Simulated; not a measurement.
## What DFT gives for NaAuF₄

```yaml
crystal:
  lattice:
    - [-2.83541, 2.83541, 5.27366]
    - [2.83541, -2.83541, 5.27366]
    - [2.83541, 2.83541, -5.27366]
  atoms:
    - { symbol: F, position: [0.81200, 0.31200, 0.85400] }
    - { symbol: F, position: [0.31200, 0.45800, 0.50000] }
    - { symbol: F, position: [0.45800, 0.95800, 0.14600] }
    - { symbol: F, position: [0.95800, 0.81200, 0.50000] }
    - { symbol: F, position: [0.68800, 0.54200, 0.50000] }
    - { symbol: F, position: [0.18800, 0.68800, 0.14600] }
    - { symbol: F, position: [0.04200, 0.18800, 0.50000] }
    - { symbol: F, position: [0.54200, 0.04200, 0.85400] }
    - { symbol: Na, position: [0.25000, 0.25000, 0.00000] }
    - { symbol: Na, position: [0.75000, 0.75000, 0.00000] }
    - { symbol: Au, position: [0.50000, 0.00000, 0.50000] }
    - { symbol: Au, position: [0.00000, 0.50000, 0.50000] }
```

Level: r2SCAN, no spin polarisation; 500 eV; 6×6×6 Γ-centred mesh; tetrahedron occupations; fixed geometry.

Which atom feels the largest force, and which way?

The largest is on F7 (and as large on other atoms): 1.32 eV/Å, components (0.60, -0.60, 1.01). It makes 5° with the line to a nearest neighbour, Au12 at 2.01 Å, pointing towards it.

Is it stable against the elements?

-1.88 eV an atom against the elements' usual phases (free molecules for gases, crystals otherwise, with no correction for O₂ or N₂), so it is bound against them; other compounds may still compete. Relaxing would lower it.

What is the band gap?

The gap is 2.03 eV, direct at the points sampled. A semilocal functional usually gives too small a gap.

What does the stress say?

The pressure is -6.8 GPa (compression positive), so with the atoms held at these fractions the cell would first shrink; the forces are large, so a full relaxation may end otherwise. The principal stresses -10.1, -5.2, -5.2 GPa differ, so its shape would change too.

Which orbitals make up the band edges?

Within 0.7 eV of the edges, the states project mainly on F p (53 %) and Au d (45 %) below the gap and on Au d (49 %) and F p (48 %) above it.

Which element gives electrons and which takes them?

Bader charges in e: Na +0.92, Au +1.50, F -0.60. In the mean Au gives up most and F takes most.

What do density and ELF say about some of the short contacts?

F–Au at 2.01 Å: least valence density 0.78 e/Å³ and ELF 0.21 there. Na–F at 2.42 Å: least valence density 0.09 e/Å³ and ELF 0.01 there, a closed-shell (ionic or weak) contact. Both are smooth PAW fields, read partly inside the augmentation spheres.

Origin: a database entry at a rescaled volume. 

Time and hardware: the run behind this (12 atoms in its input) took 4.1 min (wall time) on one thread (processor not recorded). The program was a development build.
